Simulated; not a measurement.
**Relaxation of LiMg**

All numbers below come from DFT PBE, scalar-relativistic, plane waves, PAW. (420 eV cutoff, 12×12×12 k-mesh, Gaussian smearing of 0.10 eV, no spin polarisation)

What was changed: biaxial strain in the a-b plane, c and atoms relaxed: -2.0 %.

Input:

```yaml
crystal:
  lattice:
    - [3.3626558847, 0.0, 0.0]
    - [0.0, 3.3626558847, 0.0]
    - [0.0, 0.0, 3.4724568932]
  atoms:
    - { symbol: Li, position: [0.0, 0.0, 0.0] }
    - { symbol: Mg, position: [0.5, 0.5, 0.5] }
basis:
  ecutwfc: 420
kpoints:
  mp_grid: { grid: [12, 12, 12] }
hamiltonian:
  xc: pbe
scf:
  occupations: { method: gaussian, width: 0.1 }
output:
  forces: true
  stress: true
  eigenvalues: true
relax:
  adjacent_minimum: "off"
  f_tol: 0.008
  max_steps: 40
  cell: { stress_tol: 0.05, fix: [a, b, gamma] }
```

F is the free energy. Steps run on the plane waves of an earlier cell, but the last one, and at times one on the way, on a freshly chosen basis, so a repeated geometry can differ a little in energy. The held parts of the cell keep their stress, so P needn't end at zero.

Steps:

```csv
step,F − F(1) (eV),largest force component (eV/Å),V (Å³/atom),P (GPa)
1,0.0000,0.000,19.632,0.80
2,-0.0009,0.000,19.797,0.57
3,-0.0013,0.000,20.016,0.27
4,-0.0013,0.000,20.016,0.27
```

Relaxed structure:

```xyz
2
Lattice="3.3627 0.0000 0.0000 0.0000 3.3627 0.0000 0.0000 0.0000 3.5404" Properties=species:S:1:pos:R:3 pbc="T T T"
Li    0.0000    0.0000    0.0000
Mg    1.6813    1.6813    1.7702
```

Symmetry: P4/mmm, No. 123, tetragonal system. The conventional cell has a = 3.363 Å, b = 3.363 Å, c = 3.540 Å, α = 90.00°, β = 90.00°, γ = 90.00°. Li (site symmetry 4/mmm) has 8 Mg at 2.96 Å and 4 Li at 3.36 Å as nearest neighbours. Mg (site symmetry 4/mmm) is surrounded by 8 Li at 2.96 Å and 4 Mg at 3.36 Å.

The run converged. The run took of the order of 10 core-seconds.